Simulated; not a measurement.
# SnS2 (Berndtite-2T) (P-3m1): a series of runs, part 2 of 2

### 4 Band structure, PBE0

Contents of input.yaml:

```yaml
crystal:
  lattice:
    - [3.639, 0.0, 0.0]
    - [-1.8195, 3.1514664444, 0.0]
    - [0.0, 0.0, 5.868]
  atoms:
    - { symbol: Sn, position: [0.0, 0.0, 0.0] }
    - { symbol: S, position: [0.6666666667, 0.3333333333, 0.75] }
    - { symbol: S, position: [0.3333333333, 0.6666666667, 0.25] }
hamiltonian:
  xc: pbe0
  pseudopotentials: { kind: paw }
kpoints:
  mp_grid: { grid: [4, 4, 3] }
  band_path:
    path:
      - [[0.0, 0.0, 0.0], [0.5, 0.0, 0.0], [0.3333333333, 0.3333333333, 0.0], [0.0, 0.0, 0.0], [0.0, 0.0, 0.5], [0.5, 0.0, 0.5], [0.3333333333, 0.3333333333, 0.5], [0.0, 0.0, 0.5]]
      - [[0.5, 0.0, 0.5], [0.5, 0.0, 0.0]]
      - [[0.3333333333, 0.3333333333, 0.0], [0.3333333333, 0.3333333333, 0.5]]
    npoints: 4
scf:
  occupations: { method: fermi_dirac, width: 0.05 }
  n_extra_bands: 7
output:
  forces: true
  stress: true
  eigenvalues: true
  fatbands: false
```

Potentials or basis: built-in PAW.

Launch:

```console
dft run input.yaml --threads 2 --pin off --max-ram 5632MiB --backend cpu --events-out ev --progress --plain --runs-dir out
```

Output:

```text
Warning: output.stress: scf.convergence.dr2_threshold = 1e-7 eV (the SCF's general default) is looser than the 3e-10 eV advised for a printed stress (1e-10 eV for each atom of the cell: 3). What an SCF threshold leaves in a stress goes as its square root, and in the free energy as the threshold itself, and one threshold admits the most on a small cell: of the crystals measured, under no hybrid functional and no lock of the moments, on runs that ended without the residual-converged pass, on stresses that held no estimate of that error, the worst erred by over 100 MPa in a component at 1e-7 eV an atom and by under 5 at 1e-10. Set scf.convergence.dr2_threshold to 3e-10 eV or tighter. The threshold is an SCF's pass mark: one that does not reach it within its budget of iterations ends unconverged, or closes short of it on a stop that the run arms, and scf.convergence.dr2_threshold's page says what that costs each kind of run
Warning: output.stress: scf.exx.energy_threshold = 1e-6 eV is looser than the 3e-8 eV advised for a stress under a hybrid functional (1e-8 eV for each atom of the cell: 3). Every SCF of the exchange loop can meet its threshold on dr2 while the loop round them stops early: no threshold on dr2 bounds what that leaves in the stress. Set scf.exx.energy_threshold to 3e-8 eV or tighter. The threshold is the loop's pass mark: a loop that does not reach it within its budget of cycles ends unconverged, and scf.exx.energy_threshold's page has the law
Warning: RAYON_NUM_THREADS=2 ignored (pool sized by the plan → 2); use --threads N
scf.n_extra_bands = 7 over 13 filled bands (N_el = 26.0): the run solves 20 bands
Engine: dft, x86_64-unknown-linux-gnu
Pseudopotentials: kind: paw
Pseudopotential: Sn, paw, valence charge 14, recommended cutoff 420 eV (normal), Sn.paw
Pseudopotential: S, paw, valence charge 6, recommended cutoff 420 eV (normal), S.paw
Functional definition: PBE0
  parameter a = 0.25
  parameter kappa = 0.804
  parameter beta = 0.06672455060314922
  exchange = (1 - a)*pbe_x(kappa = kappa, mu = beta*pi^2/3) + a*exact_x
  correlation = pbe_c(beta = beta)
Crystal: 3 atoms, lattice volume = 67.295 Å³
Basis set: ecut = 420 eV, 1315 PW (Γ), exchange–correlation on 50×50×80 points (8 copies of the dense FFT grid, shifted against one another)
Bands: 20, of which v1, the nominal top of the filled ones, is band 13 counted from 1 (12 counted from 0)
Symmetry: 12 space group operations
Space group: P-3m1 (ITA 164), of the structure as read, at distance tolerance 4.1e-5 Å
k-points: 9 of 48
Non-local potential: Sn, projectors of the file, l = 0: 2, l = 1: 2, l = 2: 2, l = 3: 2
Non-local potential: S, projectors of the file, l = 0: 2, l = 1: 2, l = 2: 2
PAW form: soft (Blöchl's): semilocal exchange-correlation on the pseudo side does not see the compensation charge
PAW frozen core: Sn, regenerated for the run's functional, and the local potential with it (the file was generated under x = pbe(κ = 0.804, μ = 0.2195149727645171), c = pbe(β = 0.06672455060314922))
PAW frozen core: S, regenerated for the run's functional, and the local potential with it (the file was generated under x = pbe(κ = 0.804, μ = 0.2195149727645171), c = pbe(β = 0.06672455060314922))
PAW one-centre angular grid: Sn, 590 points (default); XC on 64 Gauss nodes
PAW one-centre angular grid: S, 110 points (default); XC on 64 Gauss nodes
Initial density: superposition of atomic densities (neutral atoms: chi_scale 0, normalization atom), corrected by the library's trained network
Initial wavefunctions: pseudopotential atomic-orbital guess
Functional: x = pbe(κ = 0.804, μ = 0.2195149727645171), c = pbe(β = 0.06672455060314922), warm-up for x = 0.75 pbe(κ = 0.804, μ = 0.2195149727645171) + 0.25 exact, c = pbe(β = 0.06672455060314922)
SCF iter   1: F=—  HF=-7829.319357 eV  |F-HF|=—  |Δ(HF+E_count)|=         —  Δρ=1.33e-3  dr2=1.21e-3  ethr=1.77e-3  ⟨swp⟩=13.4  Hψ=963  notcnv=0
[... 33 lines left out ...]
Free energy (F): -7834.223307 eV
Frozen-core exchange: fock
Harris-Foulkes:  -7834.223307 eV  (|F-HF|=3.64e-11)
Internal energy: -7834.223307 eV  (E = F + TS)
E sigma→0 (E₀):  -7834.223307 eV
Fermi energy:    7.138581 eV
--- Per-component energies (eV) ---
  E_band       = -169.610513
  E_kinetic    = 400.571291
  E_local      = -1576.046017  (includes V_loc(G=0)·N_el)
  E_nonlocal   = 26.036147
  E_hartree    = 839.344637
  E_xc         = -440.617518
  E_vxc        = -207.897993  (∫ρ·V_xc dr)
  E_exx        = -69.938337  (= α·E_x^exact, valence–valence)
  E_paw        = -5414.012943  (= ΣΔE_a)
  E_vpaw       = -351.086493  (= ΣTr[D̂ρ^β])
  E_aug_tail   = 0.000002  (compensation charges beyond the density's cutoff)
  E_ewald      = -1599.657904
  E_core_change = 0.097335  (= ΣΔE_core)
  E_smearing   = -0.000000  (= −TS)
  E_closure    = 0.000000  (closes the sum)
  Σ components = -7834.223307   (vs F -7834.223307, Δ=0.00e0)
--- Forces (eV/Å), atoms counted from 1 ---
  atom   1  Sn    -0.00000000    -0.00000000     0.00000000
  atom   2  S      0.00000000    -0.00000000     0.29858830
  atom   3  S      0.00000000     0.00000000    -0.29858830
  max |Σ_I F_I| component: 5.55e-17 eV/Å
--- Stress (GPa, compression-positive) ---
        1.566818      -0.000000       0.000000
        0.000000       1.566818      -0.000000
        0.000000      -0.000000       0.298084
  P = ⅓ Tr σ = 1.1439 GPa (11.439 kbar)
--- Band table (eV; the first three rows and the last of 9) ---
  k-point 0: bands = ["-17.3226", "-17.3226", "-17.2517", "-17.2253", "-17.2253", "-9.6344", "-7.3732", "-0.5282", "4.9663", "4.9663", "5.3040", "5.3040", "5.6517", "9.3069", "10.9973", "12.9600", "12.9600", "16.4679", "17.1000", "17.1000"]
  k-point 1: bands = ["-17.3227", "-17.3227", "-17.2515", "-17.2253", "-17.2253", "-9.4942", "-7.6828", "0.3453", "4.0648", "4.8878", "4.8878", "5.4219", "5.4219", "10.2900", "11.0721", "12.7350", "12.7350", "16.4651", "16.6249", "16.6249"]
  k-point 2: bands = ["-17.3680", "-17.3013", "-17.2466", "-17.2202", "-17.2122", "-8.8905", "-6.9237", "-0.5220", "1.8387", "3.3071", "3.6193", "5.4501", "5.5477", "9.9782", "12.1509", "13.7754", "13.8551", "14.7256", "16.2911", "17.8465"]
  k-point 8: bands = ["-17.3821", "-17.3229", "-17.2383", "-17.2177", "-17.1889", "-7.5678", "-6.7321", "-1.6227", "0.9833", "1.8361", "2.7289", "4.4841", "5.3345", "10.1319", "12.7598", "13.8181", "14.6752", "15.2899", "15.8127", "17.6493"]
```

Wall time 5.4 min (2 threads of Intel Xeon at 2.50GHz (Skylake/Cascade Lake), shared host); peak memory 0.78 GiB.

What came out:

| Quantity | Value |
| --- | --- |
| Free energy | -7834.2233 eV |
| Pressure | 1.1 GPa |
| Largest force | 0.299 eV/Å |
| Band gap on the k mesh | 3.03 eV, indirect (least direct gap 3.57 eV) |
| Band gap along the path | 3.02 eV, indirect (least direct gap 3.52 eV) |

Forces on the atoms (eV/Å):
```
Sn   0.000  0.000  0.000
S    0.000  0.000  0.299
S    0.000  0.000 -0.299
```

Levels at the corners of the path, in eV from the valence-band top:
| point | band 10 | band 11 | band 12 | band 13 | band 14 | band 15 | band 16 | band 17 |
| --- | --- | --- | --- | --- | --- | --- | --- | --- |
| Γ | -0.71 | -0.37 | -0.37 | -0.02 | 3.63 | 5.32 | 7.29 | 7.29 |
| M | -3.07 | -2.82 | -1.11 | -0.30 | 3.27 | 6.20 | 7.63 | 8.02 |
| K | -3.95 | -3.55 | -1.57 | -1.57 | 3.67 | 8.98 | 8.98 | 9.75 |
| Γ | -0.71 | -0.37 | -0.37 | -0.02 | 3.63 | 5.32 | 7.29 | 7.29 |
| A | -0.81 | -0.81 | -0.22 | -0.22 | 4.87 | 5.42 | 6.99 | 6.99 |
| L | -2.64 | -2.01 | -0.82 | -0.69 | 3.07 | 6.40 | 7.33 | 8.09 |
| H | -4.54 | -3.96 | -0.38 | -0.38 | 4.87 | 7.15 | 7.15 | 9.09 |
| A | -0.81 | -0.81 | -0.22 | -0.22 | 4.87 | 5.42 | 6.99 | 6.99 |
| L | -2.64 | -2.01 | -0.82 | -0.69 | 3.07 | 6.40 | 7.33 | 8.09 |
| M | -3.07 | -2.82 | -1.11 | -0.30 | 3.27 | 6.20 | 7.63 | 8.02 |
| K | -3.95 | -3.55 | -1.57 | -1.57 | 3.67 | 8.98 | 8.98 | 9.75 |
| H | -4.54 | -3.96 | -0.38 | -0.38 | 4.87 | 7.15 | 7.15 | 9.09 |

Caveat: the k mesh is coarse (spacing up to 0.50 Å⁻¹), so the values aren't converged, least of all with exact exchange; spin-orbit coupling is left out, which moves the levels of the heavy elements; this functional lacks dispersion, which binds the layers, so the pressure and a relaxed spacing across them are unreliable; the PAW data sets come from PBE, with cores solved anew for the run's functional, which leaves a small shift of forces and pressure; the thresholds are loose for stress.

### 5 Band structure, HSE06

input.yaml, as its differences from that of step 4:

```diff
@@ -10,3 +10,3 @@
 hamiltonian:
-  xc: pbe0
+  xc: hse06
   pseudopotentials: { kind: paw }
```

Launch:

```console
dft run input.yaml --threads 2 --pin off --max-ram 5632MiB --backend cpu --events-out ev --progress --plain --runs-dir out
```

It took 5.1 min on 2 threads of Intel Xeon at 2.50GHz (Skylake/Cascade Lake), shared host; peak memory 0.79 GiB.

The run converged. Its results:

| Quantity | Value |
| --- | --- |
| Free energy | -7834.5826 eV |
| Pressure | 1.3 GPa |
| Largest force | 0.279 eV/Å |
| Band gap on the k mesh | 2.32 eV, indirect (least direct gap 2.85 eV) |
| Band gap along the path | 2.32 eV, indirect (least direct gap 2.81 eV) |

Forces in eV/Å, atoms in the order of the input:
```
Sn   0.000  0.000  0.000
S    0.000  0.000  0.279
S    0.000  0.000 -0.279
```

Stress tensor (GPa, compression positive):
```
1.76 0.00 0.00
0.00 1.76 0.00
0.00 0.00 0.49
```

Levels at the corners of the path, in eV from the valence-band top:
```csv
point,band 11,band 12,band 13,band 14,band 15,band 16
Γ,-0.37,-0.37,-0.02,2.94,4.61,6.55
M,-2.80,-1.09,-0.29,2.56,5.49,6.91
K,-3.51,-1.54,-1.54,2.95,8.22,8.22
Γ,-0.37,-0.37,-0.02,2.94,4.61,6.55
A,-0.79,-0.22,-0.22,4.15,4.70,6.26
L,-1.99,-0.81,-0.67,2.37,5.68,6.60
H,-3.92,-0.38,-0.38,4.12,6.43,6.43
A,-0.79,-0.22,-0.22,4.15,4.70,6.26
L,-1.99,-0.81,-0.67,2.37,5.68,6.60
M,-2.80,-1.09,-0.29,2.56,5.49,6.91
K,-3.51,-1.54,-1.54,2.95,8.22,8.22
H,-3.92,-0.38,-0.38,4.12,6.43,6.43
```

Caveat: the k mesh is coarse (spacing up to 0.50 Å⁻¹), so the values aren't converged, least of all with exact exchange; spin-orbit coupling is left out, which moves the levels of the heavy elements; this functional lacks dispersion, which binds the layers, so the pressure and a relaxed spacing across them are unreliable; the PAW data sets come from PBE, with cores solved anew for the run's functional, which leaves a small shift of forces and pressure; the thresholds are loose for stress.

### 6 Band structure, r2SCAN, spin-orbit coupling, no magnetisation

input.yaml, as its differences from that of step 5:

```diff
@@ -10,6 +10,9 @@
 hamiltonian:
-  xc: hse06
-  pseudopotentials: { kind: paw }
+  xc: r2scan
+  pseudopotentials: { kind: paw_fr }
+magnetization:
+  noncollinear: true
+  spin_orbit: true
 kpoints:
-  mp_grid: { grid: [4, 4, 3] }
+  mp_grid: { grid: [6, 6, 4] }
   band_path:
@@ -19,3 +22,3 @@
       - [[0.3333333333, 0.3333333333, 0.0], [0.3333333333, 0.3333333333, 0.5]]
-    npoints: 4
+    npoints: 14
 scf:
@@ -27,2 +30,2 @@
   eigenvalues: true
-  fatbands: false
+  fatbands: true
```

Potentials or basis: built-in PAW.

Launch:

```console
dft run input.yaml --threads 2 --pin off --max-ram 5632MiB --backend cpu --events-out ev --progress --plain --runs-dir out
```

Output:

```text
Warning: RAYON_NUM_THREADS=2 ignored (pool sized by the plan → 2); use --threads N
scf.n_extra_bands = 7 over 26 filled bands (N_el = 26.0): the run solves 33 bands
[... 1 set-up line as earlier in the session ...]
Pseudopotentials: kind: paw_fr
Pseudopotential: Sn, paw_fr, valence charge 14, recommended cutoff 500 eV (meta_gga), Sn.paw#standard-fr
Pseudopotential: S, paw_fr, valence charge 6, recommended cutoff 500 eV (meta_gga), S.paw#standard-fr
Functional definition: r2SCAN
[... 3 set-up lines as earlier in the session ...]
  exchange = r2scan_x(k0 = k0, k1 = k1, a1 = a1)
[... 1 set-up line as earlier in the session ...]
non-collinear run that drives no moment, with spin-orbit: no starting moment large enough to seed its density (crystal.atoms[].spin), no starting occupations that ask for one, no magnetisation constraint and no magnetic field, so the semilocal B_xc is pinned to zero
Crystal: 3 atoms, lattice volume = 67.295 Å³
Basis set: ecut = 500 eV, 1737 PW (Γ), exchange–correlation on 108×108×180 points (64 copies of the dense FFT grid, shifted against one another)
Bands: 33, of which v1, the nominal top of the filled ones, is band 26 counted from 1 (25 counted from 0)
Symmetry: 12 space group operations + 12 with time reversal
Magnetic group: BNS 164.86 (UNI 1316), of the structure as read, at distance tolerance 4.1e-5 Å
k-points: 24 of 144
Projection manifold: j_resolved (fully-relativistic pseudo-atomic orbitals)
Non-local potential: Sn, projectors of the file, l = 0: 2, l = 1: 4, l = 2: 4, l = 3: 4
Non-local potential: S, projectors of the file, l = 0: 2, l = 1: 4, l = 2: 4
[... 1 set-up line as earlier in the session ...]
PAW frozen core: Sn, regenerated for the run's functional (the file was generated under x = pbe(κ = 0.804, μ = 0.2195149727645171), c = pbe(β = 0.06672455060314922))
PAW frozen core: S, regenerated for the run's functional (the file was generated under x = pbe(κ = 0.804, μ = 0.2195149727645171), c = pbe(β = 0.06672455060314922))
PAW one-centre angular grid: Sn, 590 points (default); XC on 273 of its mesh's 2787 points in the sphere
[... 1 set-up line as earlier in the session ...]
Initial density: superposition of atomic densities (chi_scale 0.1, normalization cell, long waves kept (reshape's long-wave potential 0.08 eV rms))
[... 1 set-up line as earlier in the session ...]
Functional: x = r2scan, c = r2scan; τ floored in thin density (d = 2e-4 eV/Å³)
[... 13 lines left out ...]
SCF converged after 8 iterations
Magnetization: |M| = 0.0000 μB,  M = (+0.0000, +0.0000, +0.0000) μB
Absolute magnetization: 0.0000 μB (∫|m|)
  site 0: m = (+0.0000, +0.0000, +0.0000) μB, |m| = 0.0000 μB  (R = 1.06 Å)
  site 1: m = (+0.0000, +0.0000, +0.0000) μB, |m| = 0.0000 μB  (R = 1.06 Å)
  site 2: m = (+0.0000, +0.0000, +0.0000) μB, |m| = 0.0000 μB  (R = 1.06 Å)
Free energy (F): -7840.905346 eV
Harris-Foulkes:  -7840.905346 eV  (|F-HF|=4.60e-9)
Internal energy: -7840.905346 eV  (E = F + TS)
E sigma→0 (E₀):  -7840.905346 eV
Fermi energy:    7.285563 eV
--- Per-component energies (eV) ---
  E_band       = -132.346850
  E_kinetic    = 400.860803
  E_local      = -1577.168720  (includes V_loc(G=0)·N_el)
  E_nonlocal   = 26.445621
  E_hartree    = 839.150140
  E_xc         = -556.277846
  E_vxc        = -290.721693  (∫ρ·V_xc dr)
  E_paw        = -5374.784278  (= ΣΔE_a)
  E_vpaw       = -385.172315  (= ΣTr[D̂ρ^β])
  E_aug_tail   = 0.000002  (compensation charges beyond the density's cutoff)
  E_vtau       = 15.109986  (kinetic-family band-sum trace: ∫τ·v_τ [+ j·A + Jᵃ·Aᵃ] dr)
  E_ewald      = -1599.657904
  E_core_change = 0.526837  (= ΣΔE_core)
  E_smearing   = -0.000000  (= −TS)
  E_closure    = 0.000000  (closes the sum)
  Σ components = -7840.905346   (vs F -7840.905346, Δ=0.00e0)
--- Forces (eV/Å), atoms counted from 1 ---
  atom   1  Sn     0.00000000    -0.00000000     0.00000000
  atom   2  S      0.00000000    -0.00000000     0.02689441
  atom   3  S      0.00000000     0.00000000    -0.02689441
  max |Σ_I F_I| component: 6.89e-26 eV/Å
--- Stress (GPa, compression-positive) ---
        2.279433       0.000000       0.000000
        0.000000       2.279433      -0.000000
        0.000000      -0.000000       1.640757
  P = ⅓ Tr σ = 2.0665 GPa (20.665 kbar)
--- Band table (eV; the first three rows and the last of 24) ---
  k-point 0: bands = ["-15.8515", "-15.8515", "-15.8174", "-15.8174", "-14.8370", "-14.8370", "-14.7863", "-14.7863", "-14.7745", "-14.7745", "-8.0460", "-8.0460", "-5.9111", "-5.9111", "0.6687", "0.6687", "5.6278", "5.6278", "5.7796", "5.7796", "5.9810", "5.9810", "6.0241", "6.0241", "6.4127", "6.4127", "8.8516", "8.8516", "10.5248", "10.5248", "12.0947", "12.0947", "12.4753"]
  k-point 1: bands = ["-15.8515", "-15.8515", "-15.8174", "-15.8174", "-14.8370", "-14.8370", "-14.7863", "-14.7863", "-14.7744", "-14.7744", "-7.9623", "-7.9623", "-6.0995", "-6.0995", "1.1695", "1.1695", "5.3721", "5.3721", "5.6086", "5.6086", "5.7233", "5.7233", "6.0585", "6.0585", "6.1042", "6.1042", "9.5102", "9.5102", "10.5703", "10.5703", "11.9609", "11.9609", "12.3319"]
  k-point 2: bands = ["-15.8515", "-15.8515", "-15.8174", "-15.8174", "-14.8370", "-14.8370", "-14.7863", "-14.7863", "-14.7744", "-14.7744", "-7.8632", "-7.8632", "-6.2963", "-6.2963", "1.8594", "1.8594", "4.3882", "4.3882", "5.5514", "5.5514", "5.6846", "5.6846", "6.1235", "6.1235", "6.1670", "6.1670", "9.9734", "9.9734", "10.6105", "10.6105", "11.8376", "11.8376", "12.1987"]
  k-point 23: bands = ["-15.8409", "-15.8409", "-15.8317", "-15.8317", "-14.8298", "-14.8298", "-14.8206", "-14.8206", "-14.7486", "-14.7486", "-5.4501", "-5.4501", "-5.4318", "-5.4318", "-0.8330", "-0.8330", "2.1419", "2.1419", "2.2227", "2.2227", "2.6774", "2.6774", "6.0219", "6.0219", "6.0376", "6.0376", "9.8470", "9.8470", "12.1704", "12.1704", "12.3743", "12.3743", "14.0327"]
```

bands.tsv:

```text
[... 151 lines left out ...]
```

It took 97 s on 2 threads of Intel Xeon at 2.50GHz (Skylake/Cascade Lake), shared host; peak memory 0.74 GiB.

What came out:

```
Free energy             : -7840.9053 eV
Pressure                : 2.1 GPa
Largest force           : 0.027 eV/Å
Band gap on the k mesh  : 1.78 eV, indirect (least direct gap 2.28 eV)
Band gap along the path : 1.74 eV, indirect (least direct gap 2.28 eV)
```

Forces on the atoms (eV/Å):
```
Sn   0.000  0.000  0.000
S    0.000  0.000  0.027
S    0.000  0.000 -0.027
```

Stress tensor (GPa, compression positive):
```
2.28 0.00 0.00
0.00 2.28 0.00
0.00 0.00 1.64
```

Levels at the corners of the path, in eV from the valence-band top:
```tsv
point	band 23	band 24	band 25	band 26	band 27	band 28	band 29	band 30
Γ	-0.39	-0.39	0.00	0.00	2.44	2.44	4.11	4.11
M	-1.07	-1.07	-0.33	-0.33	2.01	2.01	4.94	4.94
K	-1.48	-1.48	-1.47	-1.47	2.34	2.34	7.42	7.42
Γ	-0.39	-0.39	0.00	0.00	2.44	2.44	4.11	4.11
A	-0.29	-0.29	-0.25	-0.25	3.56	3.56	4.19	4.19
L	-0.78	-0.78	-0.69	-0.69	1.81	1.81	5.12	5.12
H	-0.39	-0.39	-0.38	-0.38	3.43	3.43	5.75	5.75
A	-0.29	-0.29	-0.25	-0.25	3.56	3.56	4.19	4.19
L	-0.78	-0.78	-0.69	-0.69	1.81	1.81	5.12	5.12
M	-1.07	-1.07	-0.33	-0.33	2.01	2.01	4.94	4.94
K	-1.48	-1.48	-1.47	-1.47	2.34	2.34	7.42	7.42
H	-0.39	-0.39	-0.38	-0.38	3.43	3.43	5.75	5.75
```

Caveat: the PAW data sets come from PBE, with cores solved anew for the run's functional, which leaves a small shift of forces and pressure.

### 7 Summary

| level | spin | k mesh | cutoff (eV) | points for each segment of the path | mesh quality | gap on the mesh (eV) | pressure (GPa) | largest force (eV/Å) |
| --- | --- | --- | --- | --- | --- | --- | --- | --- |
| r2SCAN0 | off | 4 × 4 × 3 | 500 | 4 | coarse | 3.22 | 0.1 | 0.42 |
| B3LYP | off | 4 × 4 × 3 | 420 | 4 | coarse | 2.67 | 5.4 | - |
| PBE0 | off | 4 × 4 × 3 | 420 | 4 | coarse | 3.03 | 1.1 | 0.30 |
| HSE06 | off | 4 × 4 × 3 | 420 | 4 | coarse | 2.32 | 1.3 | 0.28 |
| r2SCAN | SOC, no magnetisation | 6 × 6 × 4 | 500 | 14 | not flagged | 1.78 | 2.1 | 0.03 |

Alike in all rows: task band structure; potentials or basis built-in PAW; cell as given; smearing fermi-dirac 0.05 eV.

Caveats: some runs use coarse meshes; the PAW data sets come from PBE, with cores solved anew for the run's functional, which leaves a small shift of forces and pressure; spin-orbit coupling is left out, which moves the levels of the heavy elements (some runs); the thresholds are loose for stress (some runs); this functional lacks dispersion, which binds the layers, so the pressure and a relaxed spacing across them are unreliable (some runs).

Absolute energies hang on the potentials; compare differences alone.
